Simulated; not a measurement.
# ZrO2: straining the crystal, equal strain of all cell vectors

An exercise on one series of results from a longer session: the logs are not shown, and one member is left open.

Computed with an electronic-structure code (DFT r2SCAN, scalar-relativistic, plane waves, PAW, unless a step's input says otherwise).

2 further runs of the same task are left out: 2 set aside as unsound or not needed.

### Starting point

Symmetry: I4_1/amd, No. 141, tetragonal system. The conventional cell has a = 4.013 Å, b = 4.013 Å, c = 10.696 Å, α = 90.00°, β = 90.00°, γ = 90.00°. Zr (site symmetry -4m2) is surrounded by 6 O at 2.07 to 2.15 Å. O (site symmetry 2mm) is surrounded by 3 Zr at 2.07 to 2.15 Å.

As a file:

```cif
data_structure
_symmetry_space_group_name_H-M 'I4_1/amd:1'
_symmetry_Int_Tables_number 141
_cell_length_a 4.0134
_cell_length_b 4.0134
_cell_length_c 10.6960
_cell_angle_alpha 90.000
_cell_angle_beta 90.000
_cell_angle_gamma 90.000
_cell_volume 172.28
loop_
_atom_site_label
_atom_site_type_symbol
_atom_site_symmetry_multiplicity
_atom_site_Wyckoff_symbol
_atom_site_fract_x
_atom_site_fract_y
_atom_site_fract_z
_atom_site_occupancy
Zr1 Zr 4 a 0.00000 0.00000 0.00000 1
O1 O 8 e 0.50000 0.50000 0.29864 1
```

It goes back to an entry of the Materials Project, which need not be the stable form.

The unstrained cell comes from an earlier run at this level (12 atoms, E(σ→0) -21352.3350 eV, gap 4.49 eV over the zone).

The first run:

The input, input.yaml:

```yaml
crystal:
  lattice:
    - [3.9531857522, 0.0, 0.0]
    - [0.0, 3.9531857522, 0.0]
    - [0.0, 0.0, 10.5355259346]
  atoms:
    - { symbol: Zr, position: [0.0, 0.0, 0.0] }
    - { symbol: Zr, position: [0.0, 0.5, 0.25] }
    - { symbol: Zr, position: [0.5, 0.5, 0.5] }
    - { symbol: Zr, position: [0.5, 0.0, 0.75] }
    - { symbol: O, position: [0.5, 0.5, 0.2986385815] }
    - { symbol: O, position: [0.0, 0.0, 0.2013614185] }
    - { symbol: O, position: [0.0, 0.5, 0.4513614185] }
    - { symbol: O, position: [0.0, 0.5, 0.0486385815] }
    - { symbol: O, position: [0.0, 0.0, 0.7986385815] }
    - { symbol: O, position: [0.5, 0.5, 0.7013614185] }
    - { symbol: O, position: [0.5, 0.0, 0.9513614185] }
    - { symbol: O, position: [0.5, 0.0, 0.5486385815] }
basis:
  ecutwfc: 500
kpoints:
  mp_grid: { grid: [6, 6, 2] }
hamiltonian:
  xc: r2scan
scf:
  occupations: { method: gaussian, width: 0.02 }
output:
  forces: true
  stress: true
  eigenvalues: true
relax:
  adjacent_minimum: "off"
  f_tol: 0.008
  max_steps: 40
```

Started as:

```
> dft run input.yaml --threads 1 --pin off --max-ram 2560MiB --backend cpu --events-out ev --progress --plain --runs-dir out
```

Among the steps run: The cell strained by -1.5 %; The gap over the whole zone at -1.5 %; The cell strained by +1.5 %; The gap over the whole zone at +1.5 %; The cell strained by -3.0 %; Seeking the band edges at -3.0 %; At +3.0 %; The gap over the whole zone at +3.0 %; At -4.5 %; Band edges over the zone at -4.5 %; The cell strained by +4.5 %; Seeking the band edges at +4.5 %.

One table of the session follows, with a row left open; its other results are not shown here.

Lengths are those of the vectors of the cell that was run; stresses in GPa:

| strain (%) | ΔE (meV/atom) | a (Å) | b (Å) | c (Å) | gap (eV) |
| --- | --- | --- | --- | --- | --- |
| -4.5 | 178.1 | 3.833 | 3.833 | 10.215 | 4.80 |
| -3.0 | 75.4 | 3.893 | 3.893 | 10.375 | 4.73 |
| -1.5 | ? | ? | ? | ? | ? |
| +0.0 | 0.0 | 4.013 | 4.013 | 10.696 | 4.49 |
| +1.5 | 16.1 | 4.074 | 4.074 | 10.856 | 4.35 |
| +3.0 | 61.6 | 4.134 | 4.134 | 11.017 | 4.18 |
| +4.5 | 132.2 | 4.194 | 4.194 | 11.177 | 4.02 |

**Question.** Estimate the row for strain (%) = -1.5.

Worked estimate for «ΔE (meV/atom)». A straight line through the neighbours (-3.0, 75.4) and (0.0, 0.0) gives 75.4 + (0.0 − 75.4) × (-1.5 + 3.0) / (0.0 + 3.0) = 37.7; a parabola fitted to 4 rows on both sides gives 17.9.

The run gave: ΔE (meV/atom): 18.0; a (Å): 3.953; b (Å): 3.953; c (Å): 10.536; gap (eV): 4.62. In «ΔE (meV/atom)» the line misses by +19.7 and the parabola by -0.1.

ΔE is over the unstrained cell. Stress in GPa, positive in compression, on the Cartesian axes of the input. Gaps are Kohn-Sham gaps over the whole zone.

Limits of these values: The gap runs from 4.80 eV at -4.5 % through 4.49 to 4.02 eV at +4.5 %. Warnings in the runs' records: stress scf threshold loose.

Timing: 15 timed runs behind this (inputs of 6 to 12 atoms) needed 34 s to 3.2 min of wall time each (median 2.5 min), on one thread of Arm Neoverse V1 or Intel Xeon at 2.5 GHz (Skylake/Cascade Lake). Of these: r2SCAN single point (12 atoms), 34 s; r2SCAN cell relaxation (6 atoms), 74 s; r2SCAN relaxation (6 runs, 12 atoms), 2.3 to 3.2 min each. The times give a sense of scale, and aren't a controlled comparison. The hosts were shared with other jobs. The program was a development build.
